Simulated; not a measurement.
# CrWN2 (R3m): a series of runs

The runs below take CrWN2 through band structure, phonons, with PBEsol.

All numbers are computed with an electronic-structure code; they aren't measurements. Logs are shortened: lines on timing, memory, paths and dates and some standing lists are left out, and cuts for length are marked.

**1. Starting point**

It takes space group R3m (No. 160, trigonal). The conventional cell has a = 2.857 Å, b = 2.857 Å, c = 15.989 Å, α = 90.00°, β = 90.00°, γ = 120.00°. W (site symmetry 3m) is surrounded by 6 N at 2.13 to 2.14 Å. Cr (site symmetry 3m) has 6 N at 2.11 Å as nearest neighbours. N (site symmetry 3m) has 3 Cr at 2.11 Å and 3 W at 2.13 Å as nearest neighbours. N (site symmetry 3m) is surrounded by 3 Cr at 2.11 Å and 3 W at 2.14 Å.

The cell comes from a database or a generator and needn't be the stable form of this composition.

**2. Band structure, PBEsol, non-collinear spin, ferromagnetic start, spin-orbit coupling**

File input.yaml:

```yaml
crystal:
  lattice:
    - [1.4284568561, 0.8247199504, 5.3295469576]
    - [-1.4284568561, 0.8247199504, 5.3295469576]
    - [0.0, -1.6494399008, 5.3295469576]
  atoms:
    - { symbol: W, position: [0.001612, 0.001612, 0.001612] }
    - { symbol: Cr, position: [0.167906, 0.167906, 0.167906], spin: 3.0, spin_axis: [3.0, 0.0, 0.0] }
    - { symbol: "N", position: [0.752632, 0.752632, 0.752632] }
    - { symbol: "N", position: [0.583049, 0.583049, 0.583049] }
hamiltonian:
  xc: pbesol
  pseudopotentials: { kind: paw_fr }
magnetization:
  noncollinear: true
  spin_orbit: true
kpoints:
  mp_grid: { grid: [11, 11, 11] }
  band_path:
    path:
      - [[0.0, 0.0, 0.0], [0.5, 0.0, 0.0], [0.5, 0.182630646, -0.182630646]]
      - [[0.817369354, 0.5, 0.182630646], [0.5, 0.5, 0.5], [0.0, 0.0, 0.0], [0.341315323, 0.0, -0.341315323]]
      - [[0.658684677, 0.341315323, 0.0], [0.5, 0.5, 0.0], [0.658684677, 0.658684677, 0.182630646], [0.5, 0.5, 0.5]]
      - [[0.5, 0.0, 0.0], [0.817369354, 0.341315323, 0.341315323]]
    npoints: 14
scf:
  occupations: { method: fermi_dirac, width: 0.05 }
  n_extra_bands: 10
output:
  forces: true
  stress: true
  eigenvalues: true
  fatbands: false
  write_density: true
  write_potential: true
  elf: true
  volumetric_format: npy
```

Potentials or basis: built-in PAW.

Launch:

```
dft run input.yaml --threads 2 --pin off --max-ram 5632MiB --backend cpu --events-out ev --progress --plain --runs-dir out
```

The program printed:

```text
Warning: output.stress: scf.convergence.dr2_threshold = 1e-7 eV (the SCF's general default) is looser than the 4e-10 eV advised for a printed stress (1e-10 eV for each atom of the cell: 4). What an SCF threshold leaves in a stress goes as its square root, and in the free energy as the threshold itself, and one threshold admits the most on a small cell: of the crystals measured, under no hybrid functional and no lock of the moments, on runs that ended without the residual-converged pass, on stresses that held no estimate of that error, the worst erred by over 100 MPa in a component at 1e-7 eV an atom and by under 5 at 1e-10. Set scf.convergence.dr2_threshold to 4e-10 eV or tighter. The threshold is an SCF's pass mark: one that does not reach it within its budget of iterations ends unconverged, or closes short of it on a stop that the run arms, and scf.convergence.dr2_threshold's page says what that costs each kind of run
Warning: RAYON_NUM_THREADS=2 ignored (pool sized by the plan → 2); use --threads N
basis.fft_grid_basis auto: the FFT boxes are laid along the combinations [[1, -1, 0], [0, 1, 0], [0, -1, 1]] of the cell's own vectors, 2.857, 5.579 and 2.857 Å long. The dense box has 20×40×20 points. Along the cell's own vectors, as sized, it would have 40×40×40, 4.00 times as many. Of the 2 symmetry operations that the crystal satisfies within crystal.symmetry.tolerance (time reversal apart; of a slab, those that keep its plane) the dense box along the cell's own vectors carries 2, and the one as laid loses 1 of those. basis.fft_grid_basis: typed keeps the cell's own vectors: state it where this run's energies or levels are differenced outside the engine with another run's, or held beside a run that keeps those vectors. Those combinations have planes normal to reciprocal vector 3, as the cell's own vectors have. Each planar average written beside output.write_density, output.write_potential has a row for each plane of the box: 20. The volumetric files lie along those combinations, not along the cell's own vectors: a cube or XSF file states them, and fields.json those of NumPy files.
scf.n_extra_bands = 10 over 38 filled bands (N_el = 38.0): the run solves 48 bands
Engine: dft, x86_64-unknown-linux-gnu
Pseudopotentials: kind: paw_fr
Pseudopotential: W, paw_fr, valence charge 14, recommended cutoff 420 eV (normal), W.paw#standard-fr
Pseudopotential: Cr, paw_fr, valence charge 14, recommended cutoff 420 eV (normal), Cr.paw#standard-fr
Pseudopotential: N, paw_fr, valence charge 5, recommended cutoff 420 eV (normal), N.paw#standard-fr
Functional definition: PBEsol
  exchange = pbesol_x
  correlation = pbesol_c
Crystal: 4 atoms, lattice volume = 37.672 Å³
Basis set: ecut = 420 eV, 749 PW (Γ), FFT grids on a1−a2, a2, −a2+a3, exchange–correlation on 40×80×40 points (8 copies of the dense FFT grid, shifted against one another)
Bands: 48, of which v1, the nominal top of the filled ones, is band 38 counted from 1 (37 counted from 0)
Symmetry: 2 space group operations
Magnetic group: BNS 8.32 (UNI 39), of the structure as read, at distance tolerance 3.4e-5 Å
k-points: 726 of 1331
Projection manifold: j_resolved (fully-relativistic pseudo-atomic orbitals)
Non-local potential: W, projectors of the file, l = 0: 3, l = 1: 4, l = 2: 4, l = 3: 2
Non-local potential: Cr, projectors of the file, l = 0: 3, l = 1: 4, l = 2: 6, l = 3: 2
Non-local potential: N, projectors of the file, l = 0: 2, l = 1: 4, l = 2: 2
PAW form: soft (Blöchl's): semilocal exchange-correlation on the pseudo side does not see the compensation charge
PAW frozen core: W, regenerated for the run's functional, and the local potential with it (the file was generated under x = pbe(κ = 0.804, μ = 0.2195149727645171), c = pbe(β = 0.06672455060314922))
PAW frozen core: Cr, regenerated for the run's functional, and the local potential with it (the file was generated under x = pbe(κ = 0.804, μ = 0.2195149727645171), c = pbe(β = 0.06672455060314922))
PAW frozen core: N, regenerated for the run's functional, and the local potential with it (the file was generated under x = pbe(κ = 0.804, μ = 0.2195149727645171), c = pbe(β = 0.06672455060314922))
PAW one-centre angular grid: W, 590 points (default); XC on 64 Gauss nodes
PAW one-centre angular grid: Cr, 590 points (default); XC on 64 Gauss nodes
PAW one-centre angular grid: N, 110 points (default); XC on 64 Gauss nodes
Initial density: superposition of atomic densities (chi_scale 0.1, normalization cell, long waves kept (reshape's long-wave potential 0.35 eV rms))
Starting moments: Σ|m| = 3 μB on 1 of 4 sites
Initial wavefunctions: pseudopotential atomic-orbital guess
Functional: x = pbesol(κ = 0.804, μ = 0.12345679012345678), c = pbesol(β = 0.046)
SCF iter   1: F=—  HF=-14392.752327 eV  |F-HF|=—  |Δ(HF+E_count)|=         —  Δρ=1.95e-1  dr2=4.16e1  dr2_m=3.11e-1  ethr=3.10e-3  |M|=2.63e0 ∫|m|=2.68e0 μB  |m|>n=0.0e0 m-floor=0.0e0 τ_xc=0.0e0 mc-row=0.0e0  β_m=0.30  ⟨swp⟩=6.4  Hψ=151441  notcnv=0  defer=107
preconditioner: auto → Kerker (q_TF=auto, 2.732 Å⁻¹)  [metal: Δε(μ)=0.000 eV  Ē_g=9.418 eV  σ=0.050 eV  W_gap=0.00  n_scr=16 (ndim 8)  ℏωp=28.4 eV  f_vac=0.000  D(μ)=2.80/eV (n_scr^D=30)]
spin=Noncollinear: Kerker preconditioning applied to the charge; magnetization (m_x, m_y, m_z) channels mix plain (no charge-response kernel on spin).
SCF iter   2: F=—  HF=-14389.596811 eV  |F-HF|=—  |Δ(HF+E_count)|=    3.16e0  Δρ=8.87e-2  dr2=5.71e0  dr2_m=6.79e-1  ethr=3.10e-3  |M|=2.25e0 ∫|m|=2.33e0 μB  |m|>n=0.0e0 m-floor=0.0e0 τ_xc=8.5e-4 mc-row=0.0e0  β_m=0.30  ⟨swp⟩=3.1  Hψ=74730  notcnv=0  defer=1351
[... 12 lines left out ...]
SCF iter  13: F=—  HF=-14388.763541 eV  |F-HF|=—  |Δ(HF+E_count)|=   1.59e-3  Δρ=1.13e-3  dr2=4.25e-5  dr2_m=1.11e-4  ethr=4.55e-7  |M|=1.58e0 ∫|m|=1.65e0 μB  |m|>n=0.0e0 m-floor=0.0e0 τ_xc=9.1e-4 mc-row=0.0e0  β_m=0.86  ⟨swp⟩=3.0  Hψ=71707  notcnv=0  defer=1292
SCF iter  14: F=—  HF=-14388.763777 eV  |F-HF|=—  |Δ(HF+E_count)|=   2.36e-4  Δρ=3.32e-4  dr2=2.26e-5  dr2_m=9.51e-6  ethr=1.12e-7  |M|=1.55e0 ∫|m|=1.62e0 μB  |m|>n=0.0e0 m-floor=0.0e0 τ_xc=8.5e-4 mc-row=0.0e0  β_m=0.84  ⟨swp⟩=3.0  Hψ=63554  notcnv=0  defer=1290
SCF iter  15: F=—  HF=-14388.763792 eV  |F-HF|=—  |Δ(HF+E_count)|=   1.56e-5  Δρ=1.05e-4  dr2=2.00e-6  dr2_m=9.56e-7  ethr=5.95e-8  |M|=1.54e0 ∫|m|=1.60e0 μB  |m|>n=0.0e0 m-floor=0.0e0 τ_xc=8.2e-4 mc-row=0.0e0  β_m=0.92  ⟨swp⟩=2.0  Hψ=60325  notcnv=0  defer=1282
SCF iter  16: F=—  HF=-14388.763794 eV  |F-HF|=—  |Δ(HF+E_count)|=   1.35e-6  Δρ=4.78e-5  dr2=7.48e-7  dr2_m=1.11e-7  ethr=5.25e-9  |M|=1.54e0 ∫|m|=1.60e0 μB  |m|>n=0.0e0 m-floor=0.0e0 τ_xc=8.2e-4 mc-row=0.0e0  β_m=0.88  ⟨swp⟩=2.0  Hψ=60889  notcnv=0  defer=1258
SCF iter  17: F=—  HF=-14388.763794 eV  |F-HF|=—  |Δ(HF+E_count)|=   1.08e-7  Δρ=1.32e-5  dr2=3.43e-8  dr2_m=1.50e-8  ethr=2.63e-10  |M|=1.54e0 ∫|m|=1.60e0 μB  |m|>n=0.0e0 m-floor=0.0e0 τ_xc=8.2e-4 mc-row=0.0e0  β_m=0.90  ⟨swp⟩=13.3  Hψ=253288  notcnv=0
iter 18 met the thresholds in force, and the SCF goes on: an eigenvalue changes by 1.31 meV, over its tolerance of 0.50 meV (output.eigenvalues, Limitations)
SCF iter  18: F=-14388.763794 eV  HF=-14388.763794 eV  |F-HF|=5.18e-8  |Δ(HF+E_count)|=   3.75e-8  Δρ=9.28e-6  dr2=5.41e-8  dr2_m=2.83e-9  ethr=9.01e-11  |M|=1.54e0 ∫|m|=1.60e0 μB  |m|>n=0.0e0 m-floor=0.0e0 τ_xc=8.2e-4 mc-row=0.0e0  β_m=0.92  ⟨swp⟩=8.0  Hψ=192936  notcnv=0
SCF iter  19: F=-14388.763794 eV  HF=-14388.763794 eV  |F-HF|=5.51e-9  |Δ(HF+E_count)|=   2.18e-9  Δρ=2.98e-6  dr2=5.80e-9  dr2_m=4.92e-10  ethr=9.01e-11  |M|=1.54e0 ∫|m|=1.60e0 μB  |m|>n=0.0e0 m-floor=0.0e0 τ_xc=8.2e-4 mc-row=0.0e0  ⟨swp⟩=6.1  Hψ=180649  notcnv=0
SCF 1 converged in 19 iterations: F = -14388.763794 eV  dr2 = 5.80e-9
NSCF: frozen V_eff on 130 k-points
SCF converged after 19 iterations
an eigenvalue changed by more than its tolerance at an iteration that met the thresholds in force, so the SCF went on 1 time: the last check found none over its tolerance
Magnetization: |M| = 1.5366 μB,  M = (+1.5366, +0.0000, -0.0000) μB
Absolute magnetization: 1.6031 μB (∫|m|, with the PAW one-centre terms)
  site 0: m = (+0.0279, -0.0000, -0.0000) μB, |m| = 0.0279 μB  (R = 0.88 Å)
  site 1: m = (+1.2941, +0.0000, +0.0000) μB, |m| = 1.2941 μB  (R = 0.87 Å)
  site 2: m = (-0.0093, +0.0000, +0.0000) μB, |m| = 0.0093 μB  (R = 0.87 Å)
  site 3: m = (+0.0066, -0.0000, -0.0000) μB, |m| = 0.0066 μB  (R = 0.87 Å)
Free energy (F): -14388.763794 eV
Harris-Foulkes:  -14388.763794 eV  (|F-HF|=5.51e-9)
Internal energy: -14388.738912 eV  (E = F + TS)
E sigma→0 (E₀):  -14388.751353 eV
Entropy (-TS):   -0.024881 eV (-6.220 meV/atom)
Fermi energy:    20.456364 eV
--- Per-component energies (eV) ---
  E_band       = -175.538988
  E_kinetic    = 1058.459929
  E_local      = -2093.002355  (includes V_loc(G=0)·N_el)
  E_nonlocal   = 170.293545
  E_hartree    = 831.155751
  E_xc         = -523.674659
  E_vxc        = -569.619067  (∫ρ·V_xc dr)
  E_paw        = -9869.240361  (= ΣΔE_a)
  E_vpaw       = -403.981015  (= ΣTr[D̂ρ^β])
  E_aug_tail   = 0.000432  (compensation charges beyond the density's cutoff)
  E_ewald      = -3963.174708
  E_core_change = 0.443516  (= ΣΔE_core)
  E_smearing   = -0.024881  (= −TS)
  E_closure    = 0.000000  (closes the sum)
  Σ components = -14388.763794   (vs F -14388.763794, Δ=0.00e0)
--- Forces (eV/Å), atoms counted from 1 ---
  atom   1  W      0.00000000     0.00011512    -0.18332927
  atom   2  Cr     0.00000000    -0.00092074    -0.24054478
  atom   3  N      0.00000000     0.00052857     0.13900353
  atom   4  N      0.00000000     0.00027706     0.28487309
  max |Σ_I F_I| component: 2.57e-6 eV/Å
--- Stress (GPa, compression-positive) ---
       -7.698013       0.000000       0.000000
        0.000000      -7.705791      -0.003795
        0.000000      -0.003795     -12.341637
  P = ⅓ Tr σ = -9.2485 GPa (-92.485 kbar)
--- Band table (eV; the first three rows and the last of 726) ---
  k-point 0: bands = ["-54.9346", "-54.9136", "-52.1957", "-50.6748", "-26.2656", "-26.2546", "-24.1174", "-23.7739", "-23.3044", "-22.4758", "-21.8464", "-21.7741", "-16.6736", "-16.6544", "-16.0982", "-16.0981", "1.7308", "1.7757", "4.4568", "4.4803", "10.2444", "10.3497", "15.0973", "15.0973", "15.2330", "15.2338", "15.3540", "15.3541", "15.4796", "15.4805", "16.2307", "16.6759", "17.1741", "17.1828", "18.9807", "18.9811", "20.1919", "20.2069", "20.3853", "20.3920", "20.7860", "20.9095", "20.9426", "21.4207", "21.6140", "21.6143", "21.9329", "21.9330"]
  k-point 1: bands = ["-54.9287", "-54.9077", "-52.1931", "-50.6720", "-26.2808", "-26.2694", "-24.1229", "-23.7786", "-23.3150", "-22.4762", "-21.8518", "-21.7920", "-16.6845", "-16.6630", "-16.1608", "-16.1590", "1.9061", "1.9524", "4.4215", "4.4406", "10.4846", "10.5887", "14.7250", "14.7565", "15.0522", "15.0693", "15.2861", "15.2919", "15.4767", "15.4918", "16.2428", "16.5928", "16.8333", "16.9770", "18.8431", "19.0342", "19.9330", "20.1515", "20.3873", "20.4532", "20.7134", "20.8795", "21.0351", "21.4837", "21.7533", "21.9164", "22.1541", "22.1834"]
  k-point 2: bands = ["-54.9128", "-54.8918", "-52.1861", "-50.6646", "-26.3214", "-26.3100", "-24.1398", "-23.7911", "-23.3419", "-22.4773", "-21.8660", "-21.8389", "-16.7265", "-16.6992", "-16.3104", "-16.3029", "2.3919", "2.4374", "4.3238", "4.3444", "11.0878", "11.1853", "13.7882", "13.8465", "14.5551", "14.7462", "14.8993", "15.0993", "15.6754", "15.6758", "15.7795", "15.9958", "16.8252", "17.0971", "18.3996", "19.2215", "19.3757", "19.7833", "20.2314", "20.3486", "20.7543", "21.0975", "21.3731", "21.8081", "22.1575", "22.4769", "22.6854", "22.7492"]
  k-point 725: bands = ["-54.9346", "-54.9136", "-52.1958", "-50.6748", "-26.2653", "-26.2544", "-24.1175", "-23.7739", "-23.3044", "-22.4757", "-21.8464", "-21.7740", "-16.6745", "-16.6555", "-16.0982", "-16.0981", "1.7670", "1.8114", "4.3841", "4.4096", "10.3490", "10.4512", "14.9155", "15.0015", "15.1313", "15.1320", "15.4545", "15.5293", "15.6244", "15.6701", "15.9533", "16.2715", "17.3945", "17.5357", "18.9287", "18.9507", "20.0846", "20.1395", "20.1632", "20.3092", "20.7533", "20.9485", "20.9763", "21.3745", "21.5692", "21.8855", "21.9726", "21.9821"]
```

Wall time 9.3 min (2 threads of AMD EPYC 7R43 (Zen 3), shared host); peak memory 2.2 GiB.

Results:

| Property | Result |
| --- | --- |
| Free energy | -14388.7638 eV |
| Pressure | -9.2 GPa |
| Largest force | 0.285 eV/Å |
| Band gap on the k mesh | none (metal or under the smearing width) |
| Net moment | 1.54 μB per cell |
| Absolute moment | 1.60 μB per cell |

Forces in eV/Å, atoms in the order of the input:
```
W    0.000  0.000 -0.183
Cr   0.000 -0.001 -0.241
N    0.000  0.001  0.139
N    0.000  0.000  0.285
```

Levels at the corners of the path, in eV from the Fermi level:
```
point  band 34  band 35  band 36  band 37  band 38  band 39  band 40  band 41  band 42  band 43
    Γ    -3.27    -1.48    -1.48    -0.26    -0.25    -0.07    -0.06     0.33     0.45     0.49
    L    -2.69    -2.46    -1.48    -0.07     0.31     1.19     1.60     1.66     1.82     1.92
   B1    -1.90    -0.96    -0.67    -0.38     0.18     0.33     0.88     0.92     1.13     1.52
    B    -1.91    -0.99    -0.67    -0.37     0.17     0.37     0.80     0.92     1.30     1.58
    Z    -2.01    -1.73    -1.39    -1.28    -1.28    -1.14    -1.14    -0.49     0.01     0.04
    Γ    -3.27    -1.48    -1.48    -0.26    -0.25    -0.07    -0.06     0.33     0.45     0.49
    X    -1.88    -0.94    -0.62    -0.46     0.13     0.44     0.80     1.00     1.10     1.63
    Q    -1.89    -0.96    -0.61    -0.46     0.18     0.40     0.80     1.00     1.15     1.60
    F    -3.78    -1.26    -0.41    -0.13     0.02     0.15     0.76     1.31     1.68     2.05
   P1    -3.59    -1.54    -0.66    -0.10     0.22     0.32     1.10     1.45     1.67     1.90
    Z    -2.01    -1.73    -1.39    -1.28    -1.28    -1.14    -1.14    -0.49     0.01     0.04
    L    -2.69    -2.46    -1.48    -0.07     0.31     1.19     1.60     1.66     1.82     1.92
    P    -3.57    -1.54    -0.67    -0.10     0.22     0.33     1.09     1.44     1.67     1.92
```

Moments on the atoms (μB; x, y, z):
```
W   0.04 0.00 0.00
Cr  1.35 0.00 0.00
N   0.11 0.00 0.00
N   0.13 0.00 0.00
```

Caveat: the pressure holds a Pulay correction of +0.6 GPa for the finite cutoff; a cell with one magnetic atom can't hold antiferromagnetic order, which such compounds often take; the PAW data sets come from PBE, with cores solved anew for the run's functional, which leaves a small shift of forces and pressure; the thresholds are loose for stress. With open d or f shells a metallic result of PBEsol can be an artefact of self-interaction; +U or a hybrid may open a gap.

[end of part 1 of 2]
